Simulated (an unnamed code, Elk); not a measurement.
Core levels of Zr

```
CELL_PARAMETERS angstrom
3.23923 0.00000 0.00000
-1.61962 2.80526 0.00000
0.00000 0.00000 5.17222
ATOMIC_POSITIONS crystal
Zr 0.33333 0.66667 0.25000
Zr 0.66667 0.33333 0.75000
```

Atoms are numbered in the order listed.

Structure from Materials Project entry mp-131 (possibly hypothetical), not relaxed further.

Level of theory: Elk 11.2.3 with local patches, DFT, PBE, all-electron APW+lo, Dirac cores, scalar-relativistic bands.

Settings: a Γ-centred 10×10×6 k mesh, Fermi–Dirac smearing of 0.0544 eV, R·Kmax = 8 on the mean sphere radius, lmax = 10, no spin polarisation; the unnamed code's LAPW agrees with Elk's plain run of this crystal in finding no gap (where the two part, Elk's levels and gaps are left out).

Levels are Kohn–Sham eigenvalues in eV below the Fermi level. Cores are solved by the Dirac equation on point nuclei, without Breit or QED terms; the bands are scalar-relativistic. These are initial-state values: measured binding energies are usually larger (except deep s levels of the heaviest atoms), while splittings and shifts carry over better.

Zr1 (sphere radius 2.60 bohr, 37.93 e inside): 1s 17811.6, 2s 2462.6, 2p1/2 2253.7, 2p3/2 2167.8, 3s 398.75, 3p1/2 321.00, 3p3/2 307.33, 3d3/2 170.29, 3d5/2 167.80

Problem. What are the spin–orbit splittings of the core shells of Zr1?

Solution. 2p 85.9 eV, 3p 13.7 eV, 3d 2.5 eV.

Shifts from these values (positive: deeper below the Fermi level) under changes of the run:

| change | Zr1 1s (eV) | Zr1 3d5/2 (eV) |
| --- | --- | --- |
| volume scaled by 0.95 | -0.17 | -0.16 |
| functional AM05 | ? | ? |

Problem. What belongs in the row "functional AM05", column "Zr1 1s (eV)"?

Solution. -24.18.

Problem. Fill in "Zr1 3d5/2 (eV)" for the row "functional AM05".

Solution. +0.05.

Wall-clock times with 2 atoms in the input: unnamed code, 25 s, on one thread (processor not recorded). The unnamed code was a development build.
